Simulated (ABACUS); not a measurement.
NbB2, 3 atoms in the cell. The typed cell holds 3 atoms: a = 3.086 Å, b = 3.086 Å, c = 3.306 Å, α = 90.00°, β = 90.00°, γ = 120.00°.  The cell isn't the ideal one: atoms moved at random, drawn with an rms of 0.05 Å.

| Item | Value |
| --- | --- |
| Program | ABACUS 3.10.1 |
| Task | single point |
| Functional | PBE |
| Potentials or basis | PseudoDojo NC SR 0.4.1 PBE standard |
| Cutoff | 1361 eV |
| Density cutoff | 5442 eV |
| Basis | DZP LCAO (the cutoffs set its grid) |
| k mesh | 10 × 10 × 8 |
| Occupations | fermi-dirac, width 0.05 eV |
| Spin | no spin polarisation |
| Orbital files | Nb Nb_confined-atom_7au_3s2p2d1f.orb, B B_confined-atom_7au_2s2p1d.orb |
| Radial cutoff of the potentials (pseudo_rcut) | 10 bohr |
| SCF threshold on the density | 1e-07 |
| Max SCF steps | 100 |
| Eigensolver | genelpa |
| Mixing | broyden |
| Mixing share | 0.7 |
| Symmetry key | 1 |
| Bands | 14 |

Potentials or basis: PseudoDojo NC SR 0.4.1 PBE standard, DZP LCAO (the cutoffs set its grid).

Launch:

```sh
$ OMP_NUM_THREADS=1 mpirun -np 4 abacus > log
```

Hardware: 4 MPI ranks on Intel(R) Xeon(R) CPU @ 2.60GHz (Ice Lake), on a shared host.

Q: How long does it take, and how much memory?

A: Wall time 17 s on 4 MPI ranks on Intel(R) Xeon(R) CPU @ 2.60GHz (Ice Lake), on a shared host, peak memory 0.56 GiB a rank. Counts: scf iterations 10, k points 404, bands 14, basis 52, ranks 4.
